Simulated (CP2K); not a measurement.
# Ti3AlN (Pm-3m) in CP2K: equation of state, part 2 of 2

CP2K 2026.2.

## Step 5: Single point, PBE, 13.40 Å³/atom (volume scaled by 0.96)

Input file ti3aln_eos.inp:

```
&GLOBAL
  PROJECT ti3aln_eos
  RUN_TYPE ENERGY_FORCE
  PRINT_LEVEL LOW
&END GLOBAL
&FORCE_EVAL
  METHOD QS
  STRESS_TENSOR ANALYTICAL
  &DFT
    BASIS_SET_FILE_NAME BASIS_MOLOPT_UZH
    POTENTIAL_FILE_NAME POTENTIAL_UZH
    WFN_RESTART_FILE_NAME previous-RESTART.kp
    &MGRID
      CUTOFF 450
      REL_CUTOFF 60
      NGRIDS 4
    &END MGRID
    &QS
      METHOD GPW
      EPS_DEFAULT 1.0E-10
    &END QS
    &KPOINTS
      SCHEME MONKHORST-PACK 7 7 7
      GAMMA_CENTERED T
      SYMMETRY T
      SYMMETRY_BACKEND SPGLIB
    &END KPOINTS
    &SCF
      SCF_GUESS RESTART
      EPS_SCF 1.0E-6
      MAX_SCF 100
      ADDED_MOS 25
      CHOLESKY OFF
      EPS_EIGVAL 1.0E-7
      &DIAGONALIZATION ON
        ALGORITHM STANDARD
      &END DIAGONALIZATION
      &MIXING ON
        METHOD BROYDEN_MIXING
        ALPHA 0.4
        BETA 1.5
        NBUFFER 8
      &END MIXING
      &SMEAR ON
        METHOD FERMI_DIRAC
        ELECTRONIC_TEMPERATURE [K] 580.226
      &END SMEAR
    &END SCF
    &XC
      &XC_FUNCTIONAL PBE
      &END XC_FUNCTIONAL
    &END XC
    &PRINT
      &KPOINTS ON
      &END KPOINTS
      &MULLIKEN ON
      &END MULLIKEN
      &MO ON
        ENERGIES T
        OCCUPATION_NUMBERS T
        &EACH
          QS_SCF 0
        &END EACH
        ADD_LAST NUMERIC
      &END MO
    &END PRINT
  &END DFT
  &SUBSYS
    &CELL
      A 4.0613665147 0.0000000000 0.0000000000
      B 0.0000000000 4.0613665147 0.0000000000
      C 0.0000000000 0.0000000000 4.0613665147
      PERIODIC XYZ
    &END CELL
    &COORD
      SCALED
      Ti  0.0000000000 0.5000000000 0.5000000000
      Ti  0.5000000000 0.5000000000 0.0000000000
      Ti  0.5000000000 0.0000000000 0.5000000000
      Al  0.0000000000 0.0000000000 0.0000000000
      N   0.5000000000 0.5000000000 0.5000000000
    &END COORD
    &KIND Ti
      BASIS_SET TZVP-MOLOPT-PBE-GTH-q12
      POTENTIAL GTH-PBE-q12
    &END KIND
    &KIND Al
      BASIS_SET TZVP-MOLOPT-PBE-GTH-q3
      POTENTIAL GTH-PBE-q3
    &END KIND
    &KIND N
      BASIS_SET TZVP-MOLOPT-PBE-GTH-q5
      POTENTIAL GTH-PBE-q5
    &END KIND
    &PRINT
      &ATOMIC_COORDINATES ON
      &END ATOMIC_COORDINATES
      &CELL ON
      &END CELL
    &END PRINT
  &END SUBSYS
  &PRINT
    &FORCES ON
    &END FORCES
    &STRESS_TENSOR ON
    &END STRESS_TENSOR
  &END PRINT
&END FORCE_EVAL
```

Potentials or basis: POTENTIAL_UZH Ti GTH-PBE-q12, Al GTH-PBE-q3, N GTH-PBE-q5; TZVP-MOLOPT-PBE-GTH basis.

Launch:

```console
> OMP_NUM_THREADS=1 cp2k.psmp -i ti3aln_eos.inp -o ti3aln_eos.out
```

ti3aln_eos.out:

```text

 CP2K| version string:                                       CP2K version 2026.2
 CP2K| Input file name                                            ti3aln_eos.inp

 GLOBAL| Force Environment number                                              1
 GLOBAL| Basis set file name                                    BASIS_MOLOPT_UZH
 GLOBAL| Potential file name                                       POTENTIAL_UZH
 GLOBAL| MM Potential file name                                     MM_POTENTIAL
 GLOBAL| Coordinate file name                                      __STD_INPUT__
 GLOBAL| Method name                                                        CP2K
 GLOBAL| Project name                                                 ti3aln_eos
 GLOBAL| Run type                                                   ENERGY_FORCE
 GLOBAL| FFT library                                                       FFTW3
[... 8 lines left out ...]
 GLOBAL| CPU model name                                                  UNKNOWN

 CELL| Volume [angstrom^3]:                                            66.991014
 CELL| Vector a [angstrom]:       4.061     0.000     0.000   |a| =     4.061367
 CELL| Vector b [angstrom]:       0.000     4.061     0.000   |b| =     4.061367
 CELL| Vector c [angstrom]:       0.000     0.000     4.061   |c| =     4.061367
 CELL| Angle (b,c), alpha [degree]:                                    90.000000
 CELL| Angle (a,c), beta  [degree]:                                    90.000000
 CELL| Angle (a,b), gamma [degree]:                                    90.000000
 CELL| Numerically orthorhombic:                                             YES
 CELL| Periodicity                                                           XYZ

[... 904 lines left out ...]
 MO| E(Fermi):            0.423962 a.u.         11.536586 eV

 [... the levels of further k-points ...]

 !-----------------------------------------------------------------------------!
                     Mulliken Population Analysis

 #  Atom  Element  Kind  Atomic population                           Net charge
       1     Ti       1         11.567660                              0.432340
       2     Ti       1         11.567660                              0.432340
       3     Ti       1         11.567659                              0.432341
       4     Al       2          3.347029                             -0.347029
       5     N        3          5.949992                             -0.949992
 # Total charge                             44.000000                  0.000000

 !-----------------------------------------------------------------------------!

 ENERGY| Total FORCE_EVAL ( QS ) energy [hartree]           -186.394434251346695

 FORCES| Atomic forces [hartree/bohr]
 FORCES|   Atom     x               y               z               |f|
 FORCES|      1  1.01961649E-06  4.66152164E-08  4.72604191E-07   1.12478686E-06
 FORCES|      2  3.33293214E-07  4.49003818E-08  1.42009431E-06   1.45937256E-06
 FORCES|      3  3.29676249E-07  1.18121595E-07  4.86592200E-07   5.99509057E-07
 FORCES|      4  1.89066996E-08  3.69230650E-09  2.85211723E-08   3.44173458E-08
 FORCES|      5  1.36693263E-04  1.79556615E-05  1.95823912E-04   2.39487909E-04
 FORCES| Sum     1.38394756E-04  1.81689910E-05  1.98231724E-04
 FORCES| Total atomic force                                       2.42443884E-04

 STRESS| Analytical stress tensor [bar]
 STRESS|                        x                   y                   z
 STRESS|      x        9.20011738621E+04   1.02400995726E-03   1.02222288940E-03
 STRESS|      y        1.02400995726E-03   9.20011749639E+04   1.00484331854E-03
 STRESS|      z        1.02222288940E-03   1.00484331854E-03   9.20011423381E+04
 STRESS| 1/3 Trace                                             9.20011637214E+04
 STRESS| Determinant                                           7.78717549587E+14

 STRESS| Eigenvectors and eigenvalues of the analytical stress tensor [bar]
 STRESS|                        1                   2                   3
 STRESS| Eigenvalues   9.20011422761E+04   9.20011732544E+04   9.20011756337E+04
 STRESS|      x          -0.031369088979      0.854851459336      0.517923703578
 STRESS|      y          -0.029729167721     -0.518747449838      0.854410475049
 STRESS|      z           0.999065641909      0.011404637567      0.041686657323
```

It took 3.4 min on 1 thread of Arm Neoverse V1, shared host; peak memory 0.56 GiB.

Results:

- Free energy: -5072.0505 eV
- Pressure: 9.2 GPa
- Band gap on the k mesh: none (metal or under the smearing width)
- Mulliken charges: Ti +0.43; Al -0.35; N -0.95 e

Caveat: Mulliken charges move with the basis; the basis of atomic orbitals isn't converged, which shifts pressures, moduli and gaps.

## Step 6: Single point, PBE, 14.51 Å³/atom (volume scaled by 1.04)

Edit ti3aln_eos.inp of step 5 so:

```diff
@@ -69,5 +69,5 @@
     &CELL
-      A 4.0613665147 0.0000000000 0.0000000000
-      B 0.0000000000 4.0613665147 0.0000000000
-      C 0.0000000000 0.0000000000 4.0613665147
+      A 4.1711859652 0.0000000000 0.0000000000
+      B 0.0000000000 4.1711859652 0.0000000000
+      C 0.0000000000 0.0000000000 4.1711859652
       PERIODIC XYZ
```

Potentials or basis: POTENTIAL_UZH Ti GTH-PBE-q12, Al GTH-PBE-q3, N GTH-PBE-q5; TZVP-MOLOPT-PBE-GTH basis.

Launch:

```console
> OMP_NUM_THREADS=1 cp2k.psmp -i ti3aln_eos.inp -o ti3aln_eos.out
```

Run time: 3.9 min. Hardware: 1 thread of Arm Neoverse V1, shared host; peak memory 0.55 GiB.

The run converged. Its results:

* Free energy: -5072.1190 eV
* Pressure: -4.4 GPa
* Band gap on the k mesh: none (metal or under the smearing width)
* Mulliken charges: Ti +0.46; Al -0.31; N -1.06 e

Caveat: Mulliken charges move with the basis; the basis of atomic orbitals isn't converged, which shifts pressures, moduli and gaps.

## Step 7: Single point, PBE, 13.12 Å³/atom (volume scaled by 0.94)

Edit ti3aln_eos.inp of step 6 so:

```diff
@@ -69,5 +69,5 @@
     &CELL
-      A 4.1711859652 0.0000000000 0.0000000000
-      B 0.0000000000 4.1711859652 0.0000000000
-      C 0.0000000000 0.0000000000 4.1711859652
+      A 4.0329644210 0.0000000000 0.0000000000
+      B 0.0000000000 4.0329644210 0.0000000000
+      C 0.0000000000 0.0000000000 4.0329644210
       PERIODIC XYZ
```

Launch:

```console
> OMP_NUM_THREADS=1 cp2k.psmp -i ti3aln_eos.inp -o ti3aln_eos.out
```

Run time: 2.3 min. Hardware: 1 thread of Arm Neoverse V1, shared host; peak memory 0.56 GiB.

The run converged. Its results:

* Free energy: -5071.9518 eV
* Pressure: 13.5 GPa
* Band gap on the k mesh: none (metal or under the smearing width)
* Mulliken charges: Ti +0.42; Al -0.36; N -0.91 e

Caveat: Mulliken charges move with the basis; the basis of atomic orbitals isn't converged, which shifts pressures, moduli and gaps.

## Step 8: Single point, PBE, 14.79 Å³/atom (volume scaled by 1.06)

Edit ti3aln_eos.inp of step 7 so:

```diff
@@ -69,5 +69,5 @@
     &CELL
-      A 4.0329644210 0.0000000000 0.0000000000
-      B 0.0000000000 4.0329644210 0.0000000000
-      C 0.0000000000 0.0000000000 4.0329644210
+      A 4.1977547450 0.0000000000 0.0000000000
+      B 0.0000000000 4.1977547450 0.0000000000
+      C 0.0000000000 0.0000000000 4.1977547450
       PERIODIC XYZ
```

Launch:

```console
> OMP_NUM_THREADS=1 cp2k.psmp -i ti3aln_eos.inp -o ti3aln_eos.out
```

Run time: 81 s. Hardware: 1 thread of Arm Neoverse V1, shared host; peak memory 0.55 GiB.

It converged, with:

| Quantity | Value |
| --- | --- |
| Free energy | -5072.0695 eV |
| Pressure | -7.0 GPa |
| Band gap on the k mesh | none (metal or under the smearing width) |
| Mulliken charges | Ti +0.46; Al -0.29; N -1.08 e |

Caveat: Mulliken charges move with the basis; the basis of atomic orbitals isn't converged, which shifts pressures, moduli and gaps.

## Step 9: Equation of state, PBE

Potentials or basis: POTENTIAL_UZH Ti GTH-PBE-q12, Al GTH-PBE-q3, N GTH-PBE-q5; TZVP-MOLOPT-PBE-GTH basis.

No new run: the results of the series are fitted here.

What came out:

```
Equilibrium volume                      : 14.10 Å³/atom
Bulk modulus                            : 161 GPa
Pressure derivative of the bulk modulus : 4.1
```

Energy against volume, from the lowest point:
| volume (Å³/atom) | energy (meV/atom) |
| --- | --- |
| 13.119 | 38.55 |
| 13.398 | 18.80 |
| 13.677 | 6.24 |
| 13.956 | 0.19 |
| 14.236 | 0.00 |
| 14.515 | 5.11 |
| 14.794 | 15.01 |

Caveat: the basis of atomic orbitals isn't converged, which shifts pressures, moduli and gaps.
